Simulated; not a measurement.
**TiRh: the effect of dispersion**

Crystal: TiRh.

```xyz
2
Lattice="3.1152 0.0000 0.0000 0.0000 3.1152 0.0000 0.0000 0.0000 3.1152" Properties=species:S:1:pos:R:3 pbc="T T T"
Rh    0.0000    0.0000    0.0000
Ti    1.5576    1.5576    1.5576
```

The cell comes from a database or a generator and needn't be the stable form of this composition.

Alike in all runs:

```yaml
Program: an electronic-structure code
Task: relaxation of cell and atoms
Functional: PBEsol
Potentials_or_basis: built-in PAW
Cutoff: "420 eV (not typed: the program's choice for these potentials)"
k_mesh: 9 × 9 × 9
Occupations: fermi-dirac, width 0.05 eV
Spin: no spin polarisation
```

Each run relaxes the cell or the atoms first.

```csv
dispersion,relaxed volume (Å³/atom),relaxed volume (Å³/atom)
none,14.49,14.49
D3(BJ),14.00,14.00
D3(BJ)-ATM,14.13,14.13
D4,?,?
```

What does the run with dispersion D4 give?

Relaxed volume 14.29 Å³/atom; relaxed volume 14.29 Å³/atom.

Caveats: the plane-wave basis is chosen anew once the cell has moved, so the energies of steps on either side of that aren't comparable; the PAW data sets come from PBE, with cores solved anew for the run's functional, which leaves a small shift of forces and pressure; pairwise dispersion overbinds metals, which lowers pressure and volume (some runs).

Cost: 4 timed runs behind this (inputs of 2 atoms) needed 5 to 6.5 s of wall time each, on 2 threads of Arm Neoverse V1. Of these: PBEsol cell relaxation, 5 s; PBEsol+D3(BJ) cell relaxation, 6 s; PBEsol+D4 cell relaxation, 6.4 s. Each time covers all that its run computed. The hosts were shared, so the times are rough. The program was a development build.
